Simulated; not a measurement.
The system is BaFeO3.

```
Ba Fe O
1.0
     4.02000    0.00000    0.00000
     0.00000    4.02000    0.00000
     0.00000    0.00000    4.02000
Ba Fe O
1 1 3
Direct
  0.00000 0.00000 0.00000
  0.50000 0.50000 0.50000
  0.50000 0.00000 0.50000
  0.00000 0.50000 0.50000
  0.50000 0.50000 0.00000
```

Program: an electronic-structure code. Alike in all runs: task band structure; potentials or basis all-electron LAPW, scalar-relativistic; spin collinear, ferromagnetic start; cell as given; k mesh 7 × 7 × 7; cutoff (eV) 375; smearing fermi-dirac 0.05 eV; basis error allowed 0.002 eV/atom.

**Question.** Order these runs on this cell by their pressure, lowest first.
A. level LDA
B. level r2SCAN
C. level PBEsol

**Answer.** A (-17.2 GPa), C (-12.3 GPa), B (-8.6 GPa).

Caveats: a cell with one magnetic atom can't hold antiferromagnetic order, which such compounds often take.

Time and hardware: 3 timed runs behind this (inputs of 5 atoms) took 18 to 27 s of wall time each, on 4 threads of AMD EPYC 7R43 (Zen 3). The hosts were shared, so the times are rough. The program was a development build.
